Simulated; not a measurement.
Crystal: Cr.

```
Cr
1.0
     1.14705   -2.46703    0.00000
     1.14705    2.46703    0.00000
     0.00000    0.00000    4.06431
Cr
2
Direct
  0.87053 0.12947 0.75000
  0.12947 0.87053 0.25000
```

This isn't the form of Cr at room conditions, which is bcc.

Program: an electronic-structure code. Alike in all runs: task single point; level PBE; potentials or basis built-in PAW; cell as given; cutoff (eV) 420; smearing fermi-dirac 0.05 eV.

Problem. Order these runs on this cell by their pressure, lowest first.
A. spin collinear, ferromagnetic start; fixed moment (μB) 4.5; k mesh 11 × 11 × 6
B. spin off; k mesh 13 × 13 × 7
C. spin collinear, ferromagnetic start; fixed moment (μB) 12.0; k mesh 11 × 11 × 6
D. spin collinear, ferromagnetic start; fixed moment (μB) 1.5; k mesh 11 × 11 × 6
E. spin collinear, ferromagnetic start; fixed moment (μB) 3.0; k mesh 11 × 11 × 6

Solution. B (7.6 GPa), D (10.9 GPa), E (21.6 GPa), A (38.8 GPa), C (212.0 GPa).

Caveats: the total moment is fixed, so each spin has its own Fermi level (some runs); the thresholds are loose for stress (some runs); the pressure on the cell as given is tens of GPa (some runs).

Run times: 5 timed runs behind this (PBE single point; inputs of 2 atoms) took 1.4 to 7 s of wall time each (median 5.8 s), on 2 threads of Arm Neoverse V1 or Intel Xeon 6975P-C (Granite Rapids). The hosts were shared, and the program was a development build.
